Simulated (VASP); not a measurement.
# SiO2 (P3_121) in VASP: Born charges and dielectric tensor with LDA

Aim: the Born charges and dielectric tensor of SiO2 with LDA.

All numbers are computed with VASP 6.6.1; they aren't measurements. Logs are shortened: lines on timing, memory, paths and dates and some standing lists are left out, and cuts for length are marked.

**1. Starting point**

It takes space group P3_121 (No. 152, trigonal). The conventional cell has a = 4.861 Å, b = 4.861 Å, c = 5.363 Å, α = 90.00°, β = 90.00°, γ = 120.00°. Si (site symmetry 2) is surrounded by 4 O at 1.61 Å. O (site symmetry 1) is surrounded by 2 Si at 1.61 Å.

**2. Born charges and dielectric tensor, LDA**

The input, INCAR:

```
PREC = Accurate ; ENCUT = 600
EDIFF = 1E-8 ; ISMEAR = 0
SIGMA = 0.02 ; LREAL = F
LASPH = T ; NELM = 100
ALGO = Normal ; ISIF = 2
LWAVE = F ; LCHARG = F
GGA = CA ; LEPSILON = T
IBRION = 8 ; NSW = 1
```

The input, KPOINTS:

```
Automatic mesh
0
Gamma
  6 6 4
```

The input, POSCAR:

```
SiO2
1.0
    4.8609400000      0.0000000000      0.0000000000
   -2.4304700000      4.2097000000      0.0000000000
    0.0000000000      0.0000000000      5.3631000000
Si O
3 6
Direct
    0.5363600000      0.0000000000      0.3333300000
    1.0000000000      0.5363600000      0.6666700000
    0.4636400000      0.4636400000      0.0000000000
    0.4110000000      0.1332600000      0.1111200000
    0.8667400000      0.2777400000      0.4444500000
    0.7222600000      0.5890000000      0.7777900000
    0.1332600000      0.4110000000      0.8888800000
    0.2777400000      0.8667400000      0.5555500000
    0.5890000000      0.7222600000      0.2222100000
```

Potentials or basis: VASP PAW LDA potentials, release 64 (Si, O).

On the command line:

```
$ cat potpaw_LDA.64/Si/POTCAR potpaw_LDA.64/O/POTCAR > POTCAR
$ mpirun -np 1 vasp_std > vasp.out
```

OUTCAR:

```text
PREC = Accurate
   ENCUT = 600
   EDIFF = 1E-8
   ISMEAR = 0
   LREAL = F
   LASPH = T
   NELM = 100
   ISIF = 2
   GGA = CA
   LEPSILON = T
   IBRION = 8
   NSW = 1

 ion  position               nearest neighbor table
   1  0.536  0.000  0.333-   9 1.61   5 1.61   4 1.61   8 1.61   3 3.03   3 3.03   2 3.03   2 3.03

   2  0.000  0.536  0.667-   6 1.61   8 1.61   7 1.61   5 1.61   3 3.03   3 3.03   1 3.03   1 3.03

   3  0.464  0.464  0.000-   7 1.61   4 1.61   6 1.61   9 1.61   2 3.03   2 3.03   1 3.03   1 3.03

   4  0.411  0.133  0.111-   3 1.61   1 1.61
   5  0.867  0.278  0.444-   1 1.61   2 1.61
   6  0.722  0.589  0.778-   2 1.61   3 1.61
   7  0.133  0.411  0.889-   3 1.61   2 1.61
   8  0.278  0.867  0.556-   2 1.61   1 1.61
   9  0.589  0.722  0.222-   1 1.61   3 1.61

  LATTYP: Found a hexagonal cell.
 ALAT       =     4.8609400000
 C/A-ratio  =     1.1033051221

  Lattice vectors:

 A1 = (   4.8609400000,   0.0000000000,   0.0000000000)
 A2 = (  -2.4304700000,   4.2097000000,   0.0000000000)
 A3 = (   0.0000000000,   0.0000000000,   5.3631000000)

Analysis of symmetry for initial positions (statically):
=====================================================================
 Subroutine PRICEL returns:
 Original cell was already a primitive cell.

 Routine SETGRP: Setting up the symmetry group for a
 hexagonal supercell.

 Subroutine GETGRP returns: Found  2 space group operations
 (whereof  2 operations were pure point group operations)
 out of a pool of 24 trial point group operations.

The static configuration has the point symmetry C_2 .

Analysis of symmetry for dynamics (positions and initial velocities):
=====================================================================
 Subroutine PRICEL returns:
 Original cell was already a primitive cell.

 Routine SETGRP: Setting up the symmetry group for a
 hexagonal supercell.
[... 1087 lines left out ...]
 ion    7
    1    -2.21638     0.09067    -0.73099
    2     0.03394    -1.08471     0.07407
    3    -0.73491     0.15324    -1.71343
 ion    8
    1    -1.42134    -0.49278     0.42949
    2    -0.54928    -1.87979     0.59592
    3     0.50021     0.55972    -1.71353
 ion    9
    1    -1.31368     0.48726     0.30142
    2     0.43054    -1.98743    -0.67014
    3     0.23459    -0.71310    -1.71361

 INTERNAL STRAIN TENSOR FOR ION    9 for displacements in x,y,z  (eV/Angst):
          X           Y           Z          XY          YZ          ZX
  --------------------------------------------------------------------------------
  x   -15.16200   -11.89137    -3.81736    11.75405    -6.16387     3.09668
  y    13.38178     2.39674   -11.12481   -15.52201    -7.29471    -5.76240
  z     5.83011    -6.37822   -18.01478    -7.81454   -11.20694    -5.17210

 SECOND DERIVATIVES (NOT SYMMETRIZED)
 ------------------------------------
               1X          1Y          1Z          2X          2Y          2Z          3X          3Y          3Z          4X          4Y          4Z          5X          5Y          5Z          6X          6Y          6Z          7X          7Y          7Z          8X          8Y          8Z          9X          9Y          9Z
  1X   -43.325443    0.003424   -0.000575    2.176587    5.647483    0.818921    2.179832   -5.637284   -0.817744    9.507180   -3.531738    9.835818   10.074154    8.896141    4.852218   -0.097791    0.529837   -0.761831   -0.106318   -0.538706    0.772718    9.523677    3.523155   -9.840178   10.068122   -8.892313   -4.859347
  1Y     0.006109  -46.748278   -1.887046    2.435114    6.848737    1.685032   -2.431494    6.849869    1.688434   -4.252334    4.416064   -5.539026    9.606377   13.547090    6.007186    1.049468   -1.446424   -1.212804   -1.046209   -1.441379   -1.222760    4.246308    4.431297   -5.524524   -9.613339   13.543025    6.005507
  1Z    -0.005117   -1.906234  -48.523435   -1.041204   -1.552055    6.409280    1.040716   -1.557350    6.421843    9.818290   -5.818392   14.484771    5.636718    7.500820    6.428316    1.276272    0.840380   -3.064559   -1.282554    0.834671   -3.064292   -9.813352   -5.836894   14.479268   -5.629768    7.495055    6.428807
  2X     2.180829    2.437562   -1.049819  -45.896656   -1.478382    1.633941    9.176235    1.607883   -1.871098   -0.421325   -1.228078    1.445300    2.340114    0.098873   -0.135713   20.687465   -3.482255   -7.630592    9.059439   -4.510837    9.714843    4.667023    6.484567   -2.776264   -1.793124    0.070667    0.669403
  2Y     5.649931    6.844496   -1.551723   -1.481067  -44.177062    0.944021   -1.597906   -0.146542   -0.136030   -0.720575   -1.126372   -0.057814   -0.624280   11.614869   11.284111   -2.761229    2.923669    1.205567   -3.790241    4.863805   -5.748560    5.774331   18.954227   -7.205740   -0.448964    0.248910    1.266167
  2Z     0.823516    1.677737    6.409280    1.648287    0.957549  -48.523435    1.869062   -0.122612    6.421843   -1.364123    0.693390   -3.064292    0.148220   11.417064   14.479268   -9.305788    1.127997    6.428807    9.948017   -5.593698   14.484771   -3.677537   -8.631954    6.428316   -0.089654   -1.525474   -3.064559
  3X     2.179003   -2.436430    1.052595    9.175095   -1.608306    1.871232  -45.897428    1.480163   -1.635448    4.666504   -6.483888    2.774566   -1.789235   -0.072582   -0.676844    9.064904    4.505867   -9.708206   20.689354    3.486371    7.627028   -0.423176    1.230276   -1.439045    2.334978   -0.101472    0.134121
  3Y    -5.647504    6.839875   -1.552997    1.602768   -0.156225   -0.135076    1.480163  -44.188336    0.944227   -5.764431   18.958760   -7.205041    0.441581    0.245219    1.270890    3.784055    4.877861   -5.759908    2.766914    2.935892    1.199675    0.716113   -1.120842   -0.049281    0.620341   11.607795   11.287512
  3Z    -0.825982    1.681472    6.419254   -1.869187   -0.125414    6.419254   -1.650947    0.953175  -48.539115    3.678180   -8.625286    6.432781    0.080951   -1.530507   -3.067648   -9.954306   -5.593035   14.485170    9.308803    1.127244    6.432781    1.365933    0.695148   -3.067648   -0.133445   11.417204   14.485170
  4X     9.512241   -4.249554    9.803573   -0.418735   -0.720177   -1.370630    4.666067   -5.781671    3.694978  -18.146029   14.742520  -16.385294    1.372718    0.795720    2.147601   -0.266181    0.154863   -0.064257    2.280528   -1.353012    1.801839   -0.425059   -0.067090    0.343471    1.424449   -3.521599    0.028718
  4Y    -3.547813    4.440203   -5.853209   -1.244695   -1.116441    0.694178   -6.465287   18.926725   -8.615787   14.741523  -31.077537   17.431044    0.312537   -0.172946    0.289251    0.637844    1.468293   -1.725302   -1.028138    0.912602   -0.711896    0.065341    1.149434   -2.023699   -3.471312    5.469668    0.515420
  4Z     9.830032   -5.526586   14.471342    1.439724   -0.051885   -3.059746    2.781945   -7.220748    6.439907  -16.385730   17.428937  -25.572762    1.524774    0.815137    2.005344   -0.827418   -1.992972    1.998649    1.519808   -1.201268    1.282234   -0.339670   -2.029778    3.362268    0.456534   -0.220837   -0.927236
  5X    10.058715    9.577984    5.610357    2.332710   -0.596964    0.168601   -1.791966    0.451753    0.085190    1.380414    0.311267    1.525672  -15.078941  -12.972216   -6.902403    0.693776   -0.704677   -1.325340    0.755423    0.614241    1.581653    1.428033    3.476351   -0.457944    0.221836   -0.157740   -0.285786
  5Y     8.895381   13.534706    7.508221    0.104686   11.617288   11.414330   -0.073126    0.257404   -1.536072    0.795045   -0.178381    0.808813  -12.970514  -34.145811  -22.903643   -1.187193    0.506825    1.712747    0.747260   -0.031118    1.309404    3.525631    5.467517   -0.229908    0.162829    2.971571    1.916109
  5Z     4.862485    6.020684    6.440779   -0.129811   11.271030   14.468720   -0.675017    1.272342   -3.064702    2.139009    0.277960    1.997722   -6.904867  -22.900552  -25.570008   -1.467578    0.912158    2.007579    1.926744    0.721152    3.361870   -0.034513    0.509312   -0.929224    0.283546    1.915914    1.287264
  6X    -0.091461    1.054760    1.285732   20.664503   -2.772083   -9.306416    9.084914    3.793977   -9.971571   -0.264608    0.631807   -0.820077    0.690876   -1.191970   -1.462392  -40.612105   -1.771995   23.286209    7.487298   -0.027001    0.429119    2.286752    1.027865   -1.516329    0.753831   -0.745360   -1.924274
  6Y     0.530638   -1.443916    0.841831   -3.455845    2.927528    1.106540    4.495777    4.867443   -5.565676    0.150034    1.466172   -2.003322   -0.708458    0.510392    0.917457   -1.771733   -8.610255    5.475668    0.022558   -0.593034   -0.283509    1.349451    0.907562   -1.205532   -0.612422   -0.031893    0.716544
  6Z    -0.764585   -1.221108   -3.062189   -7.644341    1.201937    6.437694   -9.700003   -5.750261   14.474725   -0.056525   -1.726304    2.004116   -1.309753    1.713835    1.998792   23.287560    5.474110  -25.571151   -0.421971   -0.285069   -0.927552   -1.801343   -0.715206    1.285962   -1.589039    1.308067    3.359603
  7X    -0.091200   -1.055593   -1.286490    9.084566   -3.794732    9.970811   20.664629    2.771493    9.308975    2.285650   -1.025181    1.517440    0.756567    0.747554    1.924309    7.486376    0.028545   -0.432008  -40.611591    1.771017  -23.288365   -0.266419   -0.633820    0.823302    0.691422    1.190716    1.462026
  7Y    -0.531074   -1.443977    0.839912   -4.496473    4.867879   -5.563543    3.455108    2.928145    1.107946   -1.350055    0.907480   -1.204491    0.615122   -0.032194    0.714394   -0.021742   -0.592266   -0.282581    1.772015   -8.611949    5.474567   -0.150636    1.466193   -2.004503    0.707735    0.510690    0.918299
  7Z     0.764796   -1.220896   -3.059746    9.701177   -5.749770   14.471342    7.644320    1.201137    6.439907    1.800232   -0.715559    1.282234    1.588003    1.309052    3.362268    0.419517   -0.284952   -0.927236  -23.286758    5.475998  -25.572762    0.056458   -1.728062    2.005344    1.312254    1.713051    1.998649
  8X     9.509295    4.248092   -9.800793    4.666499    5.782182   -3.697127   -0.418889    0.719621    1.372872   -0.424029    0.066302   -0.343150    1.425696    3.524282   -0.029866    2.281931    1.352226   -1.802291   -0.267729   -0.156511    0.062383  -18.145539  -14.741016   16.383923    1.372765   -0.795179   -2.145951
  8Y     3.546443    4.440694   -5.853178    6.464785   18.926929   -8.612825    1.244499   -1.115675    0.694259   -0.066717    1.148336   -2.024455    3.475002    5.469854    0.511546    1.031657    0.911474   -0.710556   -0.640289    1.469764   -1.725678  -14.742718  -31.079210   17.429481   -0.312662   -0.172165    0.291405
  8Z    -9.825898   -5.523095   14.468720   -2.782819   -7.221380    6.440779   -1.439388   -0.051589   -3.064702    0.338836   -2.029187    3.361870   -0.458334   -0.224767   -0.929224   -1.517456   -1.203516    1.287264    0.828784   -1.991418    1.997722   16.380015   17.430069  -25.570008   -1.523740    0.814882    2.007579
  9X    10.058540   -9.579204   -5.611499   -1.792298   -0.451342   -0.086181    2.332239    0.597116   -0.165771    1.428973   -3.475219    0.460085    0.222952    0.157915    0.285856    0.752474   -0.613205   -1.582682    0.694929    0.704023    1.324889    1.378422   -0.311504   -1.525737  -15.076232   12.971419    6.901039
  9Y    -8.895443   13.533504    7.506327    0.072781    0.256923   -1.534393   -0.104684   11.620125   11.418477   -3.524778    5.465298   -0.229873   -0.163671    2.971365    1.915946   -0.746143   -0.030536    1.308199    1.185796    0.506634    1.711869   -0.795015   -0.177154    0.807741   12.971157  -34.146159  -22.904294
  9Z    -4.863077    6.019229    6.437694    0.675218    1.272705   -3.062189    0.129868   11.275585   14.474725    0.035892    0.507972   -0.927552   -0.281285    1.917613    1.285962   -1.927338    0.722115    3.359603    1.466759    0.912104    2.004116   -2.139100    0.277363    1.998792    6.903065  -22.904685  -25.571151

 Eigenvectors and eigenvalues of the dynamical matrix
   1 f  =   34.420842 THz   216.272531 2PiTHz 1148.155715 cm-1   142.353102 meV
   2 f  =   34.417349 THz   216.250579 2PiTHz 1148.039176 cm-1   142.338653 meV
   3 f  =   32.556290 THz   204.557204 2PiTHz 1085.960947 cm-1   134.641937 meV
   4 f  =   32.422866 THz   203.718874 2PiTHz 1081.510390 cm-1   134.090138 meV
   5 f  =   32.093437 THz   201.649013 2PiTHz 1070.521833 cm-1   132.727732 meV
   6 f  =   32.092198 THz   201.641227 2PiTHz 1070.480497 cm-1   132.722607 meV
[... 16 lines left out ...]
  23 f  =    3.914140 THz    24.593266 2PiTHz  130.561654 cm-1    16.187575 meV
  24 f  =    3.907439 THz    24.551161 2PiTHz  130.338123 cm-1    16.159860 meV
  25 f/i=    0.007042 THz     0.044248 2PiTHz    0.234908 cm-1     0.029125 meV
  26 f/i=    0.013611 THz     0.085519 2PiTHz    0.454005 cm-1     0.056289 meV
  27 f/i=    0.033020 THz     0.207470 2PiTHz    1.101422 cm-1     0.136559 meV

 MACROSCOPIC STATIC DIELECTRIC TENSOR IONIC CONTRIBUTION
 ------------------------------------------------------
           2.137408     0.000671    -0.000310
           0.000671     2.138185     0.000179
          -0.000310     0.000179     2.310814
 ------------------------------------------------------

 ELASTIC MODULI CONTR FROM IONIC RELAXATION (kBar)
 Direction    XX          YY          ZZ          XY          YZ          ZX
 --------------------------------------------------------------------------------
 XX       -2832.7897   -836.6380  -1373.6442     -0.0296    382.3113     -0.2612
 YY        -836.6380  -2833.0849  -1373.4632     -0.2202   -383.7071     -1.2063
 ZZ       -1373.6442  -1373.4632  -2169.8125      0.1582     -0.8517     -0.2875
 XY          -0.0296     -0.2202      0.1582   -998.3602     -0.4412    384.1909
 YZ         382.3113   -383.7071     -0.8517     -0.4412  -1285.6494      1.3871
 ZX          -0.2612     -1.2063     -0.2875    384.1909      1.3871  -1289.1656
 --------------------------------------------------------------------------------

 PIEZOELECTRIC TENSOR IONIC CONTR  for field in x, y, z        (C/m^2)
          XX          YY          ZZ          XY          YZ          ZX
  --------------------------------------------------------------------------------
  x    -0.33864     0.33897    -0.00135    -0.00001    -0.14572     0.00049
  y     0.00059    -0.00002    -0.00235     0.33828    -0.00094     0.14851
  z    -0.00057     0.00057     0.00000     0.00219    -0.00081     0.00048
```

It took 66 min on 1 thread of Intel Xeon 6975P-C (Granite Rapids), shared host; peak memory 0.82 GiB.

What came out:

```yaml
Band_gap_on_the_k_mesh: 5.83 eV, indirect (least direct gap 6.12 eV)
Electronic_dielectric_tensor_diagonal: 2.52, 2.52, 2.55
Born_charges_mean_of_the_diagonal: Si +3.34; O -1.67 e
Highest_phonon_frequency_at_Γ_LO-TO_splitting_left_out: 1148 cm⁻¹
```

Phonon frequencies in cm⁻¹ (negative: imaginary):
```csv
q point,frequencies
"(0.000, 0.000, 0.000)",-1 0 0 130 131 229 256 256 337 341 375 375 437 437 458 485 694 695 771 794 794 1070 1071 1082 1086 1148 1148
```

Electronic dielectric tensor:
```
2.52 0.00 0.00
0.00 2.52 0.00
0.00 0.00 2.55
```

Born effective charge tensors (e):
atom 1, Si
```
 2.99  0.00  0.00
 0.00  3.62 -0.32
 0.00  0.27  3.43
```
atom 2, Si
```
 3.46  0.27  0.28
 0.27  3.14  0.16
-0.24 -0.14  3.43
```
atom 3, Si
```
 3.46 -0.27 -0.28
-0.27  3.14  0.16
 0.24 -0.14  3.43
```
atom 4, O
```
-1.42  0.49 -0.43
 0.55 -1.88  0.60
-0.50  0.56 -1.71
```
atom 5, O
```
-1.31 -0.49 -0.30
-0.43 -1.99 -0.67
-0.23 -0.71 -1.71
```
atom 6, O
```
-2.22 -0.09  0.73
-0.03 -1.08  0.07
 0.73  0.15 -1.71
```
atom 7, O
```
-2.22  0.09 -0.73
 0.03 -1.08  0.07
-0.73  0.15 -1.71
```
atom 8, O
```
-1.42 -0.49  0.43
-0.55 -1.88  0.60
 0.50  0.56 -1.71
```
atom 9, O
```
-1.31  0.49  0.30
 0.43 -1.99 -0.67
 0.23 -0.71 -1.71
```

Caveat: the cell was measured hot, at 923 K.
